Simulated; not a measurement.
PdPt under changes of volume

One of the cells (15.117 Å³/atom); the others are scaled copies at fixed shape and fractional positions:

```
Pt Pd
1.0
     1.38340    0.79871    4.56037
    -1.38340    0.79871    4.56037
     0.00000   -1.59741    4.56037
Pt Pd
1 1
Direct
  0.50000 0.50000 0.50000
  0.00000 0.00000 0.00000
```

The cell comes from a database or a generator and needn't be the stable form of this composition.

* Program: an electronic-structure code
* Functional: PBEsol
* Potentials or basis: built-in PAW
* Cutoff: 420 eV (not typed: the program's choice for these potentials)
* k mesh: 11 × 11 × 11
* Occupations: fermi-dirac, width 0.05 eV
* Spin: no spin polarisation

```tsv
volume (Å³/atom)	energy over the lowest point (meV/atom)	pressure (GPa)
14.210	15.43	10.1
14.512	?	?
14.814	0.00	-1.2
15.117	6.94	-5.8
15.419	22.03	-9.8
15.721	44.23	-13.3
16.024	72.59	-16.4
```

What does the run at 14.512 Å³/atom give?

Energy over the lowest point 2.40 meV/atom; pressure 4.1 GPa.

Worked out: A Birch-Murnaghan fit of order 3 (a polynomial in V^(-2/3)) to the other rows has its minimum at 14.73 Å³/atom with B0 = V·E''(V) = 250 GPa and B' = 5.7 at fixed shape and positions, which overstates the stiffness. It gives 2.36 meV/atom at 14.512 Å³/atom, against the run's 2.40, and -dE/dV = 4.0 GPa, against 4.1.

Energies are extrapolated to zero smearing.

Caveats: the PAW data sets come from PBE, with cores solved anew for the run's functional, which leaves a small shift of forces and pressure.

Time and hardware: 7 timed runs behind this (PBEsol single point; inputs of 2 atoms) needed 3.9 to 5.6 s of wall time each (median 4.5 s), on one thread of Intel Xeon at 2.3 GHz. Launch command: `dft run input.yaml --threads 1 --pin off --max-ram 3584MiB --backend cpu --events-out ev --progress --plain --runs-dir out`. The hosts were shared, and the program was a development build.
